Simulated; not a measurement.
Crystal: SiO2.

```xyz
6
Lattice="4.2332 0.0000 0.0000 0.0000 4.2332 0.0000 0.0000 0.0000 2.6935" Properties=species:S:1:pos:R:3 pbc="T T T"
Si    0.0000    0.0000    0.0000
Si    2.1166    2.1166    1.3467
O     3.4155    0.8177    1.3467
O     1.2989    1.2989    0.0000
O     0.8177    3.4155    1.3467
O     2.9343    2.9343    0.0000
```

The cell comes from a database or a generator and needn't be the stable form of this composition.

Base run:

```yaml
Program: an electronic-structure code
Functional: BLYP
Potentials_or_basis: built-in PAW
Cutoff: "420 eV (not typed: the program's choice for these potentials)"
k_mesh: 6 × 6 × 10
Occupations: fermi-dirac, width 0.05 eV
Spin: no spin polarisation
```

Its results: band gap on the k mesh 5.18 eV, direct; pressure 5.0 GPa; largest force 0.023 eV/Å.

Q: The run is repeated on the same cell with these changes: functional from BLYP to RPBE. What comes out?

A: Band gap on the k mesh 5.11 eV, direct; pressure 5.4 GPa; largest force 0.036 eV/Å.

Caveats: the PAW data sets come from PBE, with cores solved anew for the run's functional, which leaves a small shift of forces and pressure; the density of states is complete only up to the lowest level of the last band computed.

A k mesh can miss the band edges.

Cost: of two timed runs behind this (inputs of 6 atoms), the shorter took 7.9 s of wall time and the longer 8.8 s, on 2 threads of Intel Xeon Platinum 8488C (Sapphire Rapids). Launch command: `dft run input.yaml --threads 2 --pin off --max-ram 5632MiB --backend cpu --events-out ev --progress --plain --runs-dir out`. The hosts were shared with other jobs. The program was a development build.
